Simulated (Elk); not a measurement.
## Moving the functional in YN

It takes space group Fm-3m (No. 225, cubic). The conventional cell has a = 4.877 Å, b = 4.877 Å, c = 4.877 Å, α = 90.00°, β = 90.00°, γ = 90.00°. Y (site symmetry m-3m) has 6 N at 2.44 Å as nearest neighbours. Around N (site symmetry m-3m) lie 6 Y at 2.44 Å.

Kept alike: task band structure; k mesh 9 × 9 × 9; occupations fermi-dirac, width 0.05 eV; no spin polarisation. Program: Elk, all-electron APW+lo. The mesh is that of the run's cell of 2 atoms. No spin-orbit coupling.

```csv
functional,band gap (eV)
LDA,0.080
PBE,0.179
PBEsol,0.097
```

Gaps are the smaller of the mesh's and the band path's.

What does the functional change here?

The band gap runs from 0.080 (LDA) to 0.179 eV (PBE). From PBE: LDA -0.099; PBEsol -0.082.

Cost: 3 timed runs behind this (inputs of 2 atoms) needed 6.1 to 11 s of wall time each, on 2 to 4 threads of Arm Neoverse V2. The hosts were shared, so the times are rough.
